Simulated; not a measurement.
# TaS2: stress in a strained cell, part 2 of 2

Aim: deform TaS2 (zz strain of +2 %) and compute stress, forces and field gradients with LAPW, PAW and all-electron datasets made for the crystal.

DFT PBEsol; a database cell (COD). «Crystal datasets» are all-electron PAW datasets made for this crystal. The steps go on from the part before.

### Step 5. All-electron PAW on datasets made for the crystal

Contents of input.yaml:

```yaml
crystal:
  lattice:
    - [3.3140007846, 0.0, 0.0]
    - [-1.6570003923, 2.8700088676, 0.0]
    - [0.0, 0.0, 12.33894]
  atoms:
    - { symbol: Ta, position: [0.0, 0.0, 0.25] }
    - { symbol: Ta, position: [0.0, 0.0, 0.75] }
    - { symbol: S, position: [0.3333333333, 0.6666666667, 0.1212] }
    - { symbol: S, position: [0.6666666667, 0.3333333333, 0.6212] }
    - { symbol: S, position: [0.3333333333, 0.6666666667, 0.3788] }
    - { symbol: S, position: [0.6666666667, 0.3333333333, 0.8788] }
kpoints:
  mp_grid: { grid: [7, 7, 2] }
scf:
  occupations: { method: fermi_dirac, width: 0.01 }
hamiltonian:
  xc: pbesol
  pseudopotentials: { kind: all_electron, datasets: crystal }
output:
  forces: true
  stress: true
  eigenvalues: true
  efg: { contact_densities: true }
```

Started as:

```
> dft run input.yaml --threads 2 --pin off --max-ram 8192MiB --backend cpu --events-out ev --progress --plain --runs-dir out
```

Output:

```text
hamiltonian.pseudopotentials.datasets: crystal makes datasets for this crystal and solves the spheres of its atoms anew in each pass: cutoff 400.0 eV, the density's 1600.0 eV; for an error of 0.50 meV an atom under PBE, 3.0 meV for the cell; an energy difference from a run of another recipe may be off by several times the error for the cell, under r2SCAN by more, where some 0.1 meV an atom stays at smaller errors; S in spheres of 1.111 Å, 6 of its electrons in bands; Ta in spheres of 1.376 Å, 27 of its electrons in bands
band count auto-derived: 51 (N_el = 78.0; filled up to band 39; 47 by the electrons, moments and atoms)
Ta: output.efg is read without spin–orbit coupling, which moves field gradients at and beside such atoms by some per cent and up to a factor of two; PAW files take it under magnetization.noncollinear and magnetization.spin_orbit
Engine: dft
Pseudopotentials: kind: all_electron
Pseudopotential: Ta, paw, valence charge 27, recommended cutoff 400 eV (normal), Koelling and Harmon's equation, gaussian nucleus
Pseudopotential: S, paw, valence charge 6, recommended cutoff 400 eV (normal), Koelling and Harmon's equation, gaussian nucleus
Functional definition: PBEsol
  exchange = pbesol_x
  correlation = pbesol_c
Crystal: 6 atoms, lattice volume = 117.358 Å³
Basis set: ecut = 400 eV, 2177 PW (Γ), exchange–correlation on 48×48×162 points (8 copies of the dense FFT grid, shifted against one another)
Bands: 51, of which v1, the nominal top of the filled ones, is band 39 counted from 1 (38 counted from 0)
Symmetry: 24 space group operations
Space group: P63/mmc (ITA 194), of the structure as read, at distance tolerance 4.9e-5 Å
k-points: 16 of 98
Non-local potential: Ta, projectors of the file, l = 0: 2, l = 1: 2, l = 2: 1, l = 3: 2
Non-local potential: S, projectors of the file, l = 0: 1, l = 1: 1, l = 2: 2
PAW form: soft (Blöchl's): semilocal exchange-correlation on the pseudo side does not see the compensation charge
PAW one-centre angular grid: Ta, 590 points (default); XC on its mesh's 1823 points in the sphere
PAW one-centre angular grid: S, 110 points (default); XC on its mesh's 1917 points in the sphere
Initial density: superposition of atomic densities (neutral atoms: chi_scale 0, normalization atom)
Initial wavefunctions: pseudopotential atomic-orbital guess
Functional: x = pbesol(κ = 0.804, μ = 0.12345679012345678), c = pbesol(β = 0.046)
iter 1 solved again at ethr=1.49e-2 eV; its pass at ethr=1.00e-1 eV (dr2=1.16e1 eV) is discarded
SCF iter   1: F=—  HF=-892278.413203 eV  |F-HF|=—  |Δ(HF+E_count)|=         —  Δρ=7.28e-2  dr2=1.09e1  ethr=1.49e-2  ⟨swp⟩=2.8  Hψ=4106  notcnv=0
preconditioner: auto → LDOS  [insulator: Δε(μ)=0.130 eV  Ē_g=15.819 eV  σ=0.010 eV  W_gap=0.76  n_scr=40 (ndim 8)  ℏωp=27.0 eV  f_vac=0.020  D(μ)=6.56/eV (n_scr^D=66)  ε∞_Penn≈3.9  β→1.0]
SCF iter   2: F=—  HF=-892275.708403 eV  |F-HF|=—  |Δ(HF+E_count)|=    2.70e0  Δρ=3.94e-2  dr2=2.53e0  ethr=1.40e-2  ⟨swp⟩=3.5  Hψ=2066  notcnv=0
SCF iter   3: F=—  HF=-892275.677928 eV  |F-HF|=—  |Δ(HF+E_count)|=   3.05e-2  Δρ=2.06e-2  dr2=9.96e-1  ethr=3.25e-3  ⟨swp⟩=3.4  Hψ=2033  notcnv=0  defer=2
SCF iter   4: F=—  HF=-892275.512993 eV  |F-HF|=—  |Δ(HF+E_count)|=   1.65e-1  Δρ=7.14e-3  dr2=1.04e-1  ethr=1.28e-3  ⟨swp⟩=3.2  Hψ=2106  notcnv=0  defer=1
SCF iter   5: F=—  HF=-892275.475573 eV  |F-HF|=—  |Δ(HF+E_count)|=   3.74e-2  Δρ=2.95e-3  dr2=2.49e-2  ethr=1.33e-4  ⟨swp⟩=3.6  Hψ=1686  notcnv=0  defer=5
iter 6 solved again at ethr=2.56e-6 eV; its pass at ethr=3.20e-5 eV (dr2=2.00e-3 eV) is discarded
SCF iter   6: F=—  HF=-892275.477106 eV  |F-HF|=—  |Δ(HF+E_count)|=   1.53e-3  Δρ=9.87e-4  dr2=1.97e-3  ethr=2.56e-6  ⟨swp⟩=2.6  Hψ=3665  notcnv=0  defer=6
SCF iter   7: F=—  HF=-892275.476797 eV  |F-HF|=—  |Δ(HF+E_count)|=   3.08e-4  Δρ=5.58e-4  dr2=3.96e-4  ethr=2.52e-6  ⟨swp⟩=3.1  Hψ=1502  notcnv=0  defer=9
SCF iter   8: F=—  HF=-892275.476795 eV  |F-HF|=—  |Δ(HF+E_count)|=   2.69e-6  Δρ=9.88e-5  dr2=7.30e-6  ethr=5.07e-7  ⟨swp⟩=3.4  Hψ=1950  notcnv=0  defer=6
SCF iter   9: F=—  HF=-892275.476743 eV  |F-HF|=—  |Δ(HF+E_count)|=   5.17e-5  Δρ=2.10e-5  dr2=4.57e-7  ethr=9.36e-9  ⟨swp⟩=3.5  Hψ=1670  notcnv=0  defer=5
SCF iter  10: F=-892275.476743 eV  HF=-892275.476743 eV  |F-HF|=3.47e-8  |Δ(HF+E_count)|=   1.69e-8  Δρ=5.86e-6  dr2=5.25e-8  ethr=5.86e-10  ⟨swp⟩=3.2  Hψ=1649  notcnv=0  defer=3
SCF 1 converged in 10 iterations: F = -892275.476745 eV  dr2 = 5.25e-8
  Residual-converged pass: ⟨swp⟩=3.7  Hψ=1691  notcnv=0  max |occ|·‖R‖ = 6.4e-6 eV (tolerance 6.7e-6 eV)  dr2=5.34e-8  dr2_onsite=1.70e-8  max |Δocc| = 7.3e-11
SCF converged after 10 iterations
Free energy (F): -892275.476745 eV
Harris-Foulkes:  -892275.476745 eV  (|F-HF|=3.47e-8)
Internal energy: -892275.474936 eV  (E = F + TS)
E sigma→0 (E₀):  -892275.475840 eV
Entropy (-TS):   -0.001809 eV (-0.301 meV/atom)
Past the cutoff: the bands carry plane waves up to 1.75 times it, of which those up to 1.5 times it add -0.000453 eV an atom, each by itself; the spheres take 0.000357 eV an atom off the energy for waves past 1.75 times it
By the cutoff:   a pressure is off by up to 0.008 GPa (1.2 times the spheres' own share and the shells' term, over an atom's volume, and 0.004 GPa: a bound that held against runs at twice the plane waves)
Past the cutoffs: a stress includes 0.0009 GPa for waves and charges beyond them, in addition to the slope of what the spheres take
In the spheres:  the bands' charges fall short by 6.0e-7 e at most (sound up to 1e-3)
Fermi energy:    11.801222 eV
--- Per-component energies (eV) ---
  The terms above E_closure are by the made datasets' own strengths, without shells solved beside the bands.
--- Forces (eV/Å), atoms counted from 1 ---
  atom   1  Ta     0.00000000     0.00000000     0.00000000
  atom   2  Ta    -0.00000000    -0.00000000     0.00000000
  atom   3  S     -0.00000000    -0.00000000     0.65378625
  atom   4  S      0.00000000     0.00000000     0.65378625
  atom   5  S      0.00000000    -0.00000000    -0.65378625
  atom   6  S      0.00000000     0.00000000    -0.65378625
  max |Σ_I F_I| component: 6.94e-18 eV/Å
--- Stress (GPa, compression-positive) ---
       -3.227161      -0.000000       0.000000
       -0.000000      -3.227161       0.000000
        0.000000       0.000000      -5.680102
  P = ⅓ Tr σ = -4.0448 GPa (-40.448 kbar)
--- PAW observables at the nuclei: V_zz in 10²¹ V/m², potentials from the cell's mean, atoms counted from 1 ---
  atom   1  Ta V_zz =   -15.430579   η = 0.0000   by run symmetry: allowed
            electrostatic potential = -14485.029171 V   contact ρ = 8140166.592182 e/Å³
  atom   2  Ta V_zz =   -15.430579   η = 0.0000   by run symmetry: allowed
            electrostatic potential = -14485.029171 V   contact ρ = 8140166.592182 e/Å³
  atom   3  S  V_zz =    -2.930915   η = 0.0000   by run symmetry: allowed
            electrostatic potential = -1635.566747 V   contact ρ = 19720.743664 e/Å³
  atom   4  S  V_zz =    -2.930915   η = 0.0000   by run symmetry: allowed
            electrostatic potential = -1635.566747 V   contact ρ = 19720.743664 e/Å³
  atom   5  S  V_zz =    -2.930915   η = 0.0000   by run symmetry: allowed
            electrostatic potential = -1635.566747 V   contact ρ = 19720.743664 e/Å³
  atom   6  S  V_zz =    -2.930915   η = 0.0000   by run symmetry: allowed
            electrostatic potential = -1635.566747 V   contact ρ = 19720.743664 e/Å³
--- Band table (eV; the first three rows and the last of 16) ---
  k-point 0: bands = ["-56.0760", "-56.0760", "-22.6060", "-22.6059", "-22.4684", "-22.4684", "-22.4684", "-22.4684", "-7.9493", "-7.9493", "-7.9192", "-7.9192", "-7.9181", "-7.9181", "-7.9180", "-7.9180", "-7.9180", "-7.9180", "-7.9070", "-7.9070", "-7.9070", "-7.9070", "-2.2926", "-2.0371", "-0.9142", "-0.4568", "5.6276", "6.7551", "9.1750", "9.5251", "9.5251", "9.5604", "9.5604", "10.6324", "10.6324", "10.6658", "10.6658", "11.4594", "12.2932", "13.3547", "15.0001", "15.0001", "15.0557", "15.0557", "15.1638", "15.1638"]
  k-point 1: bands = ["-56.0760", "-56.0760", "-22.6060", "-22.6060", "-22.4684", "-22.4684", "-22.4684", "-22.4684", "-7.9493", "-7.9493", "-7.9192", "-7.9192", "-7.9181", "-7.9181", "-7.9180", "-7.9180", "-7.9180", "-7.9180", "-7.9070", "-7.9070", "-7.9070", "-7.9070", "-2.1817", "-2.1817", "-0.6724", "-0.6724", "6.1016", "6.1016", "9.5424", "9.5424", "9.5424", "9.5424", "10.1939", "10.1939", "10.6495", "10.6495", "10.6495", "10.6495", "13.0426", "13.0426", "15.0140", "15.0140", "15.0140", "15.0140", "15.1913", "15.1913"]
  k-point 2: bands = ["-56.0732", "-56.0732", "-22.5946", "-22.5945", "-22.5293", "-22.5293", "-22.4824", "-22.4824", "-7.9457", "-7.9456", "-7.9218", "-7.9218", "-7.9203", "-7.9203", "-7.9164", "-7.9164", "-7.9160", "-7.9160", "-7.9090", "-7.9090", "-7.9074", "-7.9074", "-2.0074", "-1.7557", "-0.7998", "-0.3813", "5.9827", "7.0934", "8.7013", "8.7722", "8.8004", "9.7588", "9.8173", "9.8342", "10.1834", "10.2658", "10.4441", "11.4451", "12.1766", "12.6806", "14.5448", "14.8586", "15.0140", "15.0738", "15.2427", "15.2807"]
  k-point 15: bands = ["-56.0599", "-56.0599", "-22.7249", "-22.7249", "-22.6371", "-22.6371", "-22.5397", "-22.5397", "-7.9390", "-7.9390", "-7.9279", "-7.9279", "-7.9202", "-7.9202", "-7.9151", "-7.9151", "-7.9124", "-7.9124", "-7.9121", "-7.9121", "-7.9080", "-7.9080", "-0.2314", "-0.2314", "-0.0122", "-0.0122", "6.8702", "6.8702", "6.9645", "6.9645", "8.1249", "8.1249", "8.5205", "8.5205", "8.9840", "8.9840", "10.0793", "10.0793", "12.2753", "12.2753", "14.6392", "14.6392", "15.7132", "15.7132", "16.5344", "16.5344"]
```

Wall time 8.5 s (2 threads of Intel Xeon 6975P-C (Granite Rapids), shared host); peak memory 0.89 GiB.

Read from it: pressure -4.04 GPa; no gap; largest force 0.654 eV/Å; Vzz Ta1 -15.43 (η = 0.00), S3 -2.93 (η = 0.00) (10²¹ V/m²).

### Step 6. Stress and forces compared

Stress (GPa, compression positive):

| method | xx | yy | zz | yz | xz | xy |
| --- | --- | --- | --- | --- | --- | --- |
| LAPW | -3.23 | -3.23 | -5.68 | 0.00 | 0.00 | 0.00 |
| PAW | -3.27 | -3.27 | -5.71 | 0.00 | 0.00 | 0.00 |
| crystal datasets | -3.23 | -3.23 | -5.68 | 0.00 | 0.00 | 0.00 |

Forces (eV/Å):

| atom | LAPW x | LAPW y | LAPW z | PAW x | PAW y | PAW z | crystal datasets x | crystal datasets y | crystal datasets z |
| --- | --- | --- | --- | --- | --- | --- | --- | --- | --- |
| Ta1 | 0.000 | 0.000 | 0.000 | 0.000 | 0.000 | 0.000 | 0.000 | 0.000 | 0.000 |
| Ta2 | 0.000 | 0.000 | 0.000 | 0.000 | 0.000 | 0.000 | 0.000 | 0.000 | 0.000 |
| S3 | 0.000 | 0.000 | 0.654 | 0.000 | 0.000 | 0.656 | 0.000 | 0.000 | 0.654 |
| S4 | 0.000 | 0.000 | 0.654 | 0.000 | 0.000 | 0.656 | 0.000 | 0.000 | 0.654 |
| S5 | 0.000 | 0.000 | -0.654 | 0.000 | 0.000 | -0.656 | 0.000 | 0.000 | -0.654 |
| S6 | 0.000 | 0.000 | -0.654 | 0.000 | 0.000 | -0.656 | 0.000 | 0.000 | -0.654 |

| method | pressure (GPa) | largest force (eV/Å) | Vzz Ta1 (10²¹ V/m²) | Vzz S3 (10²¹ V/m²) | SCF cycles, all passes |
| --- | --- | --- | --- | --- | --- |
| LAPW | -4.04 | 0.654 | – | – | 9 |
| PAW | -4.09 | 0.656 | -16.04 | -2.94 | 7 |
| crystal datasets | -4.04 | 0.654 | -15.43 | -2.93 | 10 |

### Step 7. Results

This closing draws on all 2 parts.

| quantity | value |
| --- | --- |
| pressure | LAPW -4.04, PAW -4.09, crystal datasets -4.04 GPa |
| largest shear or deviatoric stress (LAPW) | 1.63 GPa |

What this shows: The largest part of the stress beyond the pressure is 1.63 GPa in size, in the zz component; the atoms are carried along and not relaxed. No run of the undeformed cell stands beside it, so the pressure holds what the given cell had before the change. PAW: stress within 0.05 GPa of LAPW, forces within 2 meV/Å. Crystal datasets: stress within 0.01 GPa of LAPW, forces within 1 meV/Å. Spin-orbit coupling is left out, though the cell holds Ta; in elements this heavy it can shift bands and gaps by tenths of an eV.
